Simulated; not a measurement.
**Charge transition levels of the Bi on the In site in In2O3, term by term**

Method: DFT PBE, scalar-relativistic, plane waves, PAW. Settings: 420 eV cutoff, 2×2×2 k-mesh, shifted by half a step, Gaussian smearing of 0.01 eV, collinear spin in charge +1 alone.

Host crystal, relaxed:

```yaml
crystal:
  lattice:
    - [2.78762, 1.60943, 4.91903]
    - [-2.78762, 1.60943, 4.91903]
    - [0.00000, -3.21886, 4.91903]
  atoms:
    - { symbol: In, position: [0.64280, 0.64280, 0.64280] }
    - { symbol: In, position: [0.85720, 0.85720, 0.85720] }
    - { symbol: In, position: [0.35720, 0.35720, 0.35720] }
    - { symbol: In, position: [0.14280, 0.14280, 0.14280] }
    - { symbol: O, position: [0.04657, 0.75000, 0.45343] }
    - { symbol: O, position: [0.75000, 0.45343, 0.04657] }
    - { symbol: O, position: [0.45343, 0.04657, 0.75000] }
    - { symbol: O, position: [0.95343, 0.25000, 0.54657] }
    - { symbol: O, position: [0.54657, 0.95343, 0.25000] }
    - { symbol: O, position: [0.25000, 0.54657, 0.95343] }
```

The Bi on the In site was set at (0.643, 0.643, 0.643) of the host cell, in a supercell of 40 sites (530 Å³), relaxed at fixed cell in each charge q, from a start with the atoms near it displaced at random. The host's Kohn–Sham gap is 0.96 eV and its static dielectric constant 14.2 (mean). For each charge: the supercell's free energy over the neutral one with q electrons exchanged at the valence band top, F(q) − F(0) + qE_v; the image-charge term; and the term that aligns the potential far from the defect with the host's.

Spin-orbit coupling is left out, which matters for the bands and energies of heavy elements.

| q | F(q) − F(0) + qE_v (eV) | image charge (eV) | alignment (eV) |
| --- | --- | --- | --- |
| +2 | -2.829 | 0.718 | 0.310 |
| +1 | -1.368 | 0.180 | 0.211 |
| 0 | 0.000 | 0.000 | 0.000 |

Task: Add the terms and find the levels between neighbouring charges, ε(q/q′) = [A(q′) − A(q)]/(q − q′), with and without the two corrections.

Result: A(q): -1.801 eV for +2, -0.978 eV for +1, 0.000 eV for 0.
| level | corrected (eV over E_v) | uncorrected (eV) |
| --- | --- | --- |
| (+2/+1) | 0.82 | 1.46 |
| (+1/0) | 0.98 | 1.37 |

As a check, a point charge in a simple cubic cell of this volume has q²αe²/(2εL) = 0.178 q² eV (e² = 14.40 eV Å, α = 2.837, L = 8.09 Å); the shape of the real cell and the anisotropy of ε can change it somewhat. The term grows as q², so it pushes donor levels down and acceptor levels up. The program doubts the alignment for q = +2, so levels beside it are uncertain by about that term.

Task: Which of these charges is lowest with the Fermi level at the valence band top, at mid-gap and at the conduction band bottom?

Result: The line A(q) + qE_F that lies lowest gives the charge: +2 at E_F = 0.00 eV, +2 at E_F = 0.48 eV, +1 at E_F = 0.96 eV. (+1/0) falls outside this Kohn–Sham gap, so the change of charge isn't reached within it; the real gap is usually wider and may hold a localised level, while a level that comes from a carrier in the host's bands only marks the band edge and moves with it. Without the alignment that the program doubts, the level (+2/+1) would lie at 1.13 eV, outside the gap, so these runs don't decide whether the defect changes charge there. Charges beyond those computed could lie lower near the band edges.

Task: The neutral defect forms at 1.34 eV with atoms taken from and returned to the elements. What are the formation energies at those three Fermi levels, and what share of sites would hold the defect at 1200 K with E_F at mid-gap, if the host still stood at that temperature?

Result: E_f = E_f(0) + A(q) + qE_F = -0.46, 0.50, 1.33 eV. In the dilute limit the share is exp(−E_f/k_BT) = exp(−0.502/0.1034) = 7.8×10⁻³, leaving out degeneracy and vibrational entropy. A negative value marks a Fermi level that can't be reached at these chemical potentials: the defect would form first and pull it back. Both elements stand at their elemental potentials, a limit that the host or competing compounds often put out of reach. The small cell and the narrow Kohn–Sham gap leave errors of tenths of an eV or more, which change the share by orders of magnitude.

This form isn't the usual stable structure of the compound.

Run times: 7 of the runs behind this needed 4 s to 2.4 min of wall time each (median 39 s), on 1 to 4 threads of Arm Neoverse V1 or Intel Xeon Platinum 8488C (Sapphire Rapids), where recorded. For example: PBE single point, 4 s on 4 threads; PBE relaxation (3 runs), 69 s to 2.4 min each on 4 threads. Launch command of the longest: `dft run input.yaml --threads 4 --pin off --max-ram 10240MiB --backend cpu --events-out ev --progress --plain --runs-dir out`. The times give a sense of scale, and aren't a controlled comparison. Some machines were shared with other jobs. The program was a development build.
